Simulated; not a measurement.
## YSb: pressure against volume

A database entry relaxed whole under r2SCAN (Fm-3m):

```xyz
2
Lattice="0.0000 3.1050 3.1050 3.1050 0.0000 3.1050 3.1050 3.1050 0.0000" Properties=species:S:1:pos:R:3 pbc="T T T"
Y     3.1050    3.1050    3.1050
Sb    0.0000    0.0000    0.0000
```

The cell was scaled uniformly, its shape held, and the atoms relaxed at each volume with plane-wave PAW DFT (r2SCAN, 500 eV, 9×9×9 Γ-centred mesh, fermi-dirac occupations of width 0.100 eV; no spin, no spin-orbit coupling). One row is withheld.

| volume (Å³/atom) | energy over the lowest (meV/atom) | pressure (GPa) |
| --- | --- | --- |
| 28.140 | 23.7 | 4.43 |
| 28.738 | 10.2 | 2.80 |
| 29.337 | ? | ? |
| 29.936 | 0.0 | -0.01 |
| 30.534 | 2.3 | -1.22 |
| 31.133 | 8.8 | -2.31 |
| 31.732 | 19.3 | -3.31 |

Question: Fit the pressures of the other rows to the third-order Birch-Murnaghan form.

Answer: With f = [(V₀/V)^(2/3) − 1]/2 and P = 3B₀f(1 + 2f)^(5/2)[1 + 3(B₀′ − 4)f/2], least squares gives V₀ = 29.93 Å³ an atom, B₀ = 63.6 GPa and B₀′ = 3.9; the rows miss the fit by less than 0.01 GPa. The slope of the energies differs from these pressures by less than 0.05 GPa.

Question: What does the withheld row hold?

Answer: The fit gives 1.33 GPa at 29.337 Å³; the run gave 1.33 GPa and 2.5 meV an atom.

Caveats: the shape of the cell was held; 0 K, fixed nuclei; the symmetry was kept, and this need not be the phase that is stable at 0 K; one mesh for all volumes; pressure is positive in compression.

Run times: 8 timed runs behind this (inputs of 2 atoms) took 4.8 to 8.2 s of wall time each (median 5.3 s), on 2 threads of Intel Xeon Platinum 8488C (Sapphire Rapids). Launch command: `dft run input.yaml --threads 2 --pin off --max-ram 5632MiB --backend cpu --events-out ev --progress --plain --runs-dir out`. The hosts were shared with other jobs. The program was a development build.
